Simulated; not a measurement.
# SiC (Moissanite 3C) (F-43m) in the unnamed code: a series of runs

The runs below take SiC (Moissanite 3C) through single point, with HSE06, PBE0.

Everything below comes from runs of the unnamed code. Logs are shortened: lines on timing, memory, paths and dates and some standing lists are left out, and cuts for length are marked.

**Experimental background.**

From “Insight into the structural, elastic and electronic properties of a new orthorhombic 6O-SiC polytype”, 2020, pmc:7200658, for a bulk crystal of SiC: band gap 2.4 eV (indirect).

The results are compared with them further down.

## 1. The crystal as given

Symmetry: F-43m, No. 216, cubic system. The conventional cell has a = 4.358 Å, b = 4.358 Å, c = 4.358 Å, α = 90.00°, β = 90.00°, γ = 90.00°. Si (site symmetry -43m) has 4 C at 1.89 Å as nearest neighbours. C (site symmetry -43m) is surrounded by 4 Si at 1.89 Å.

## 2. Single point, HSE06

File input.yaml:

```yaml
crystal:
  lattice:
    - [0.0, 2.179, 2.179]
    - [2.179, 0.0, 2.179]
    - [2.179, 2.179, 0.0]
  atoms:
    - { symbol: Si, position: [0.0, 0.0, 0.0] }
    - { symbol: C, position: [0.75, 0.75, 0.75] }
kpoints:
  mp_grid: { grid: [6, 6, 6] }
scf:
  occupations: { method: fermi_dirac, width: 0.05 }
hamiltonian:
  xc: hse06
  pseudopotentials: { kind: all_electron, datasets: crystal }
output:
  forces: true
  stress: true
```

Potentials or basis: all-electron PAW datasets made for the crystal.

The run is started by

```sh
dft run input.yaml --threads 1 --pin off --max-ram 3072MiB --backend cpu --events-out ev --progress --plain --runs-dir out
```

Log:

```text
Warning: RAYON_NUM_THREADS=1 ignored (pool sized by the plan → 1); use --threads N
hamiltonian.pseudopotentials.datasets: crystal makes datasets for this crystal and solves the spheres of its atoms anew in each pass: cutoff 430.0 eV, the density's 1720.0 eV;, for an error of 0.50 meV an atom under PBE, 1.0 meV for the cell; an energy difference from a run of another recipe may be off by several times the error for the cell, under r2SCAN by more, where some 0.1 meV an atom stays at smaller errors; C in spheres of 0.900 Å, 4 of its electrons in bands; Si in spheres of 0.984 Å, 12 of its electrons in bands
Engine: dft, aarch64-unknown-linux-gnu
Pseudopotentials: kind: all_electron
Pseudopotential: Si, paw, valence charge 12, recommended cutoff 430 eV (normal), crystal/all_electron/pbe/scalar/gaussian/Si, Koelling and Harmon's equation, gaussian nucleus
Pseudopotential: C, paw, valence charge 4, recommended cutoff 430 eV (normal), crystal/all_electron/pbe/scalar/gaussian/C, Koelling and Harmon's equation, gaussian nucleus
Functional definition: HSE06
  parameter a = 0.25
  parameter omega = 0.11/bohr
  exchange = pbe_x - a*pbe_x_sr(omega) + a*exact_x_sr(omega)
  correlation = pbe_c
Crystal: 2 atoms, lattice volume = 20.692 Å³
Basis set: ecut = 430 eV, 411 PW (Γ), exchange–correlation on 48×48×48 points (8 copies of the dense FFT grid, shifted against one another)
Bands: 12, of which v1, the nominal top of the filled ones, is band 8 counted from 1 (7 counted from 0)
Symmetry: 24 space group operations
Space group: F-43m (ITA 216), of the structure as read, at distance tolerance 2.7e-5 Å
k-points: 16 of 216 (time reversal used)
Non-local potential: Si, projectors of the file, l = 0: 2, l = 1: 3
Non-local potential: C, projectors of the file, l = 0: 1, l = 1: 1
PAW form: soft (Blöchl's): semilocal exchange-correlation on the pseudo side does not see the compensation charge
PAW one-centre angular grid: Si, 110 points (default); XC on its mesh's 1889 points in the sphere
PAW one-centre angular grid: C, 110 points (default); XC on its mesh's 1935 points in the sphere
Initial density: superposition of atomic densities (neutral atoms: chi_scale 0, normalization atom)
Initial wavefunctions: pseudopotential atomic-orbital guess
Functional: x = pbe(κ = 0.804, μ = 0.2195149727645171) + 0.25 (exact − pbe) at short range (hse, ω = 0.20786987370883472 Å⁻¹), c = pbe(β = 0.06672455060314922); HSE06 as pw.x's `hse` composes it (authors' and Libxc's form: `xc: wpbeh`)
iter 1 solved again at ethr=3.79e-2 eV; its pass at ethr=1.00e-1 eV (dr2=6.06e0 eV) is discarded
SCF iter   1: F=—  HF=-8931.153110 eV  |F-HF|=—  |Δ(HF+E_count)|=         —  Δρ=1.58e-1  dr2=6.05e0  ethr=3.79e-2  ⟨swp⟩=2.0  Hψ=1029  notcnv=0
preconditioner: auto → none  [insulator: Δε(μ)=3.400 eV  Ē_g=14.894 eV  σ=0.050 eV  W_gap=1.00  n_scr=8 (ndim 8)  ℏωp=23.1 eV  f_vac=0.000  D(μ)=0.00/eV (n_scr^D=0)]
iter 2 solved again at ethr=1.91e-3 eV; its pass at ethr=3.78e-2 eV (dr2=3.06e-1 eV) is discarded
SCF iter   2: F=—  HF=-8929.577285 eV  |F-HF|=—  |Δ(HF+E_count)|=    1.58e0  Δρ=5.00e-2  dr2=3.30e-1  ethr=1.91e-3  ⟨swp⟩=3.1  Hψ=901  notcnv=0
SCF iter   3: F=—  HF=-8929.510552 eV  |F-HF|=—  |Δ(HF+E_count)|=   6.67e-2  Δρ=1.83e-2  dr2=3.67e-2  ethr=1.91e-3  ⟨swp⟩=3.0  Hψ=460  notcnv=0
SCF iter   4: F=—  HF=-8929.522514 eV  |F-HF|=—  |Δ(HF+E_count)|=   1.20e-2  Δρ=6.64e-3  dr2=7.40e-3  ethr=2.29e-4  ⟨swp⟩=2.0  Hψ=464  notcnv=0
SCF iter   5: F=—  HF=-8929.523816 eV  |F-HF|=—  |Δ(HF+E_count)|=   1.30e-3  Δρ=1.11e-3  dr2=1.69e-4  ethr=4.62e-5  ⟨swp⟩=3.0  Hψ=401  notcnv=0
SCF iter   6: F=—  HF=-8929.524910 eV  |F-HF|=—  |Δ(HF+E_count)|=   1.09e-3  Δρ=1.89e-4  dr2=1.86e-6  ethr=1.06e-6  ⟨swp⟩=3.0  Hψ=433  notcnv=0
SCF iter   7: F=—  HF=-8930.153486 eV  |F-HF|=—  |Δ(HF+E_count)|=         —  Δρ=6.39e-3  dr2=3.52e-3  ethr=1.16e-8  ⟨swp⟩=5.6  Hψ=972  notcnv=0  defer=6
SCF iter   8: F=—  HF=-8930.154586 eV  |F-HF|=—  |Δ(HF+E_count)|=   1.10e-3  Δρ=1.64e-3  dr2=2.53e-4  ethr=1.16e-8  ⟨swp⟩=4.3  Hψ=725  notcnv=0
SCF iter   9: F=—  HF=-8930.154438 eV  |F-HF|=—  |Δ(HF+E_count)|=   1.49e-4  Δρ=1.18e-4  dr2=2.32e-6  ethr=1.16e-8  ⟨swp⟩=3.9  Hψ=633  notcnv=0
SCF iter  10: F=—  HF=-8930.154544 eV  |F-HF|=—  |Δ(HF+E_count)|=   1.07e-4  Δρ=9.68e-5  dr2=3.78e-7  ethr=1.16e-8  ⟨swp⟩=3.1  Hψ=541  notcnv=0  defer=2
SCF iter  11: F=—  HF=-8930.154667 eV  |F-HF|=—  |Δ(HF+E_count)|=   1.22e-4  Δρ=3.25e-5  dr2=1.43e-7  ethr=2.36e-9  ⟨swp⟩=3.2  Hψ=436  notcnv=0  defer=2
SCF iter  12: F=-8930.154591 eV  HF=-8930.154591 eV  |F-HF|=4.88e-9  |Δ(HF+E_count)|=   7.56e-5  Δρ=5.24e-6  dr2=4.59e-9  ethr=8.95e-10  ⟨swp⟩=3.1  Hψ=360  notcnv=0  defer=2
SCF 1 converged in 12 iterations: F = -8930.154589 eV  dr2 = 4.59e-9
  Residual-converged pass: ⟨swp⟩=3.2  Hψ=462  notcnv=0  reapply=1  max |occ|·‖R‖ = 5.0e-6 eV (tolerance 5.3e-6 eV)  dr2=5.69e-9  dr2_onsite=7.20e-9  max |Δocc| = 8.7e-14
hybrid outer 1: dexx = +2.340e-11 eV
hybrid SCF converged: 1 outer / 12 inner (+0 warm-up), last move |dexx| = 2.34e-11 eV
Stability not checked: this state was not tested for a lower state beside it, because the functional holds exact exchange (a hybrid, or Hartree-Fock), whose exchange loop this test does not read (fock_operator; see scf.lower_state_search)
Free energy (F): -8930.154589 eV
Harris-Foulkes:  -8930.154589 eV  (|F-HF|=4.88e-9)
Internal energy: -8930.154589 eV  (E = F + TS)
E sigma→0 (E₀):  -8930.154589 eV
Past the cutoff: the bands carry plane waves up to 1.75 times it, of which those up to 1.5 times it add -0.000252 eV an atom, each by itself; the spheres take 0.000241 eV an atom off the energy for waves past 1.75 times it
Past the cutoffs: a stress includes 0.0017 GPa for waves and charges beyond them, in addition to the slope of what the spheres take
In the spheres:  the bands' charges fall short by 2.8e-5 e at most (sound up to 1e-3)
Fermi energy:    11.261530 eV
--- Per-component energies (eV) ---
  E_band       = -730.994905
  E_kinetic    = 150.329898
  E_local      = -1380.361109  (includes V_loc(G=0)·N_el)
  E_nonlocal   = -1017.986977
  E_hartree    = 605.303800
  E_xc         = -69.073234
  E_vxc        = -88.871301  (∫ρ·V_xc dr)
  E_exx        = -78.967875  (= α·E_x^exact, valence–valence)
  E_paw        = -9684.957951  (= ΣΔE_a)
  E_vpaw       = -3331.462627  (= ΣTr[D̂ρ^β])
  E_ewald      = -1339.127024
  E_smearing   = -0.000000  (= −TS)
  E_closure    = 3884.685883  (closes the sum)
  Σ components = -8930.154589   (vs F -8930.154589, Δ=0.00e0)
  The terms above E_closure are by the made datasets' own strengths, without shells solved beside the bands.
--- Forces (eV/Å), atoms counted from 1 ---
  atom   1  Si    -0.00000000    -0.00000000    -0.00000000
  atom   2  C      0.00000000    -0.00000000     0.00000000
  max |Σ_I F_I| component: 1.30e-16 eV/Å
--- Stress (GPa, compression-positive) ---
       -1.423763      -0.000000      -0.000000
       -0.000000      -1.423763       0.000000
       -0.000000       0.000000      -1.423763
  P = ⅓ Tr σ = -1.4238 GPa (-14.238 kbar)
--- Band table (eV; the first three rows and the last of 16) ---
  k-point 0: bands = ["-129.5710", "-83.5294", "-83.5294", "-83.5294", "-6.8297", "10.1476", "10.1476", "10.1476", "17.6745"]
  k-point 1: bands = ["-129.5709", "-83.5301", "-83.5295", "-83.5295", "-6.2439", "7.5687", "9.7899", "9.7899", "17.7412"]
  k-point 2: bands = ["-129.5707", "-83.5315", "-83.5299", "-83.5299", "-4.5883", "3.3754", "9.2243", "9.2243", "17.0422"]
  k-point 15: bands = ["-129.5705", "-83.5318", "-83.5312", "-83.5309", "-1.2448", "2.1805", "5.2344", "5.4224", "15.1655"]
```

It took 2.9 min on 1 thread of Arm Neoverse N1, shared host; peak memory 0.6 GiB.

Results:

* Free energy: -8930.1546 eV
* Pressure: -1.4 GPa
* Band gap on the k mesh: 2.23 eV, indirect (least direct gap 5.72 eV)

Levels at points of the mesh, in eV from the valence-band top:
| k point | band 6 | band 7 | band 8 | band 9 |
| --- | --- | --- | --- | --- |
| (0.00, 0.00, 0.00) | 0.00 | 0.00 | 0.00 | 7.53 |
| (0.00, 0.00, -0.50) | -9.34 | -1.16 | -1.16 | 6.63 |
| (0.00, -0.50, -0.50) | -8.53 | -3.49 | -3.49 | 2.23 |

## 3. Single point, PBE0

input.yaml, as its differences from that of step 2:

```diff
@@ -13,3 +13,3 @@
 hamiltonian:
-  xc: hse06
+  xc: pbe0
   pseudopotentials: { kind: all_electron, datasets: crystal }
```

Potentials or basis: all-electron PAW datasets made for the crystal.

The run is started by

```sh
dft run input.yaml --threads 1 --pin off --max-ram 3072MiB --backend cpu --events-out ev --progress --plain --runs-dir out
```

It took 2.8 min on 1 thread of Arm Neoverse N1, shared host; peak memory 0.6 GiB.

Results (log left out):

```
Free energy            : -8930.3844 eV
Pressure               : -1.6 GPa
Band gap on the k mesh : 2.95 eV, indirect (least direct gap 6.46 eV)
```

Levels at points of the mesh, in eV from the valence-band top:
```tsv
k point	band 5	band 6	band 7	band 8	band 9
(0.00, 0.00, 0.00)	-17.03	0.00	0.00	0.00	8.27
(0.00, 0.00, -0.50)	-13.18	-9.40	-1.16	-1.16	7.37
(0.00, -0.50, -0.50)	-11.62	-8.58	-3.51	-3.51	2.95
```

## 4. Against experiment

Step 2. Measured gap of SiC: 2.4 eV (indirect; quoted in “Insight into the structural, elastic and electronic properties of a new orthorhombic 6O-SiC polytype”, 2020, pmc:7200658). This calculation gives 2.23 eV (-0.17 eV). The value is that of HSE06 on a finite k mesh, which can miss the band edges, without temperature or zero-point motion.

Step 3. Against the measured gap of SiC, 2.4 eV (indirect; quoted in “Insight into the structural, elastic and electronic properties of a new orthorhombic 6O-SiC polytype”, 2020, pmc:7200658), the calculated 2.95 eV is off by +0.55 eV. The value is that of PBE0 on a finite k mesh, which can miss the band edges, without temperature or zero-point motion.
